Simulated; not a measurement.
**What is wrong with this input? (SnO)**

Someone meant to compute SnO with PBE, plane waves and PAW and wrote this input.

```yaml
crystal:
  lattice:
    - [2.736912, -2.737796, 0.0]
    - [2.736912, 2.737796, 0.0]
    - [0.0, 0.0, 10.22196]
  atoms:
    - { symbol: Sn, position: [0.7316744137, 0.2348602752, 0.8693270431] }
    - { symbol: Sn, position: [0.245056596, 0.6776435101, 0.1453523357] }
    - { symbol: Sn, position: [0.7917733682, 0.2299951068, 0.3408605684] }
    - { symbol: Sn, position: [0.2127032315, 0.8282865442, 0.638062206] }
    - { symbol: O, position: [0.2698494043, 0.2385502518, 0.2547051966] }
    - { symbol: O, position: [0.7508340437, 0.7335206139, 0.7620129686] }
    - { symbol: O, position: [0.1512739861, 0.2435360976, 0.733317199] }
    - { symbol: O, position: [0.7728060069, 0.7677431157, 0.2634321203] }
basis:
  ecutwfc: 420
kpoints:
  mp_grid: { grid: [6, 6, 2] }
hamiltonian:
  xc: pbe
scf:
  occupations: { method: gaussian, width: 0.02 }
output:
  forces: true
  stress: true
  eigenvalues: true
relax:
  adjacent_minimum: "off"
  f_tol: 0.005
  max_steps: 1
  cell: { stress_tol: 0.05 }
```

Command:

```bash
dft run input.yaml --threads 2 --pin off --max-ram 5120MiB --backend cpu --events-out ev --progress --plain --runs-dir out
```

Output, shortened (HF is the Harris–Foulkes energy, dr2 the density residual in eV):

```text
Pseudopotential: Sn, paw, valence charge 14, recommended cutoff 420 eV (normal)
Pseudopotential: O, paw, valence charge 6, recommended cutoff 420 eV (normal)
Crystal: 8 atoms, lattice volume = 153.188 Å³
Basis set: ecut = 420 eV, 3027 PW (Γ), exchange–correlation on 54×54×144 points (8 copies of the dense FFT grid, shifted against one another)
Bands: 48, of which v1, the nominal top of the filled ones, is band 40 counted from 1 (39 counted from 0)
Symmetry: 1 space group operations
Space group: P1 (ITA 1), of the structure as read, at distance tolerance 5.4e-5 Å
k-points: 40 of 72 (time reversal used)
Initial density: superposition of atomic densities, corrected by the library's trained network
SCF iter   1: HF=-26364.718023 eV  Δρ=3.31e-3  dr2=2.83e-2
SCF iter   2: HF=-26364.715877 eV  Δρ=1.97e-3  dr2=4.04e-3
SCF iter   3: HF=-26364.716552 eV  Δρ=9.33e-4  dr2=1.32e-3
SCF iter   4: HF=-26364.716691 eV  Δρ=4.32e-4  dr2=3.66e-4
   ...
SCF iter  11: HF=-26364.716703 eV  Δρ=1.07e-6  dr2=1.66e-9
SCF iter  12: HF=-26364.716703 eV  Δρ=4.29e-7  dr2=2.84e-10
SCF iter  13: F=-26364.716703 eV  HF=-26364.716703 eV  Δρ=9.46e-8  dr2=1.75e-11
SCF 1 converged in 13 iterations: F = -26364.716703 eV  dr2 = 1.75e-11
relax step   1: F+E_penalty+E_count = -26364.71670301 eV  Δ(F+E_penalty+E_count) = +0.000e0 eV  max|allowed force component| = 5.119e0 eV/Å  Δτ_max = 0.0000 Å  P = +9.587 GPa  Ω = 153.188 Å³  (13 SCF iters, accepted)
Step failed. What follows is not a result of the run: it is the report of the last solve that finished, which converged after 13 SCF iterations.
Free energy (F): -26364.716703 eV
E sigma→0 (E₀):  -26364.716703 eV
Fermi energy:    8.806852 eV
--- Forces (eV/Å), atoms counted from 1 ---
  atom   1  Sn     0.24474634     0.17713142    -0.59022738
  atom   2  Sn     1.37226119     0.78703737    -1.53336278
  atom   3  Sn     0.22715249     1.71661087     5.11899309
  atom   4  Sn    -2.16206994    -2.70833862    -2.43346807
  atom   5  O      0.21496816    -0.85205448    -1.06021253
  atom   6  O     -0.69030196     1.27874890     0.41381798
  atom   7  O      2.67313319     1.14434258     2.58234535
  atom   8  O     -1.87988973    -1.54347800    -2.49788643
--- Stress (GPa, compression-positive) ---
       10.358932       4.999393       0.639622
        4.999393      11.201666       4.310774
        0.639622       4.310774       7.201824
  P = ⅓ Tr σ = 9.5875 GPa (95.875 kbar)
```

**Question.** What is the cause?
A. A functional's name that the program doesn't know
B. Too few SCF iterations allowed
C. A total moment locked at a wrong value
D. A relaxation cut at too few steps
E. Starting moments without spin polarisation

**Answer.** D. Forces or stress still stood over their tolerances at the last step allowed. The cure is more steps.

The change to the input:

```diff
 relax:
-  max_steps: 1
+  max_steps: 100
```

The mended run converges, with a pressure of -0.01 GPa, a largest force of 0.003 eV/Å, a gap on the mesh of 0.52 eV.

The mended run took 3.7 min on 2 threads of Intel(R) Xeon(R) Processor @ 2.50GHz (Skylake/Cascade Lake), with other jobs on the host, peak memory 0.55 GiB.